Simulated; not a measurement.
The system is Co2As.

```xyz
3
Lattice="3.9156 0.0000 0.0000 -1.9578 3.3910 0.0000 0.0000 0.0000 2.7605" Properties=species:S:1:pos:R:3 pbc="T T T"
As    0.0000    0.0000    1.3802
Co    0.0000    2.2607    1.3802
Co    1.9578    1.1303    0.0000
```

The cell comes from a database or a generator and needn't be the stable form of this composition.

| Quantity | Value |
| --- | --- |
| Program | unnamed code |
| Task | relaxation of cell and atoms |
| Functional | revPBE |
| Dispersion | D4 |
| Potentials or basis | built-in PAW |
| Cutoff | 420 eV (not typed: the program's choice for these potentials) |
| k mesh | 6 × 6 × 7 |
| Occupations | fermi-dirac, width 0.05 eV |
| Spin | collinear spin, ferromagnetic start |
| Starting moments | [0.0, 2.0, 2.0] μB |

At the start: volume 12.22 Å³/atom.

Problem. How do energy, volume and symmetry change on relaxing?

Solution. It ends after 5 steps and the volume is 11.63 Å³/atom (-4.8 %); space group P-6m2 (No. 187, to 0.05 Å); moment 1.51 μB per cell.

Step by step:
| step | energy change (eV) | largest force (eV/Å) | volume (Å³) |
| --- | --- | --- | --- |
| 1 | 0.0000 | 0.0000 | 36.65 |
| 2 | -0.0447 | 0.0000 | 35.31 |
| 3 | -0.0488 | 0.0000 | 34.84 |
| 4 | -0.0489 | 0.0000 | 34.89 |
| 5 | -0.0477 | 0.0000 | 34.89 |

Final structure:
```cif
data_structure
_symmetry_space_group_name_H-M 'P 1'
_symmetry_Int_Tables_number 1
_cell_length_a 3.8680
_cell_length_b 3.8680
_cell_length_c 2.6927
_cell_angle_alpha 90.000
_cell_angle_beta 90.000
_cell_angle_gamma 120.000
_cell_volume 34.89
loop_
_atom_site_label
_atom_site_type_symbol
_atom_site_fract_x
_atom_site_fract_y
_atom_site_fract_z
_atom_site_occupancy
As1 As 0.00000 0.00000 0.50000 1
Co1 Co 0.33333 0.66667 0.50000 1
Co2 Co 0.66667 0.33333 0.00000 1
```

Caveat: the plane-wave basis is chosen anew once the cell has moved, so the energies of steps on either side of that aren't comparable; pairwise dispersion overbinds metals, which lowers pressure and volume; the PAW data sets come from PBE, with cores solved anew for the run's functional, which leaves a small shift of forces and pressure.

Run time: the revPBE+D4 cell relaxation behind this (3 atoms in its input) needed 35 s of wall time on 2 threads of Arm Neoverse V1, with a peak memory of 0.38 GiB. Launch command: `dft run input.yaml --threads 2 --pin off --max-ram 5632MiB --backend cpu --events-out ev --progress --plain --runs-dir out`. The host was shared with other jobs. The program was a development build.
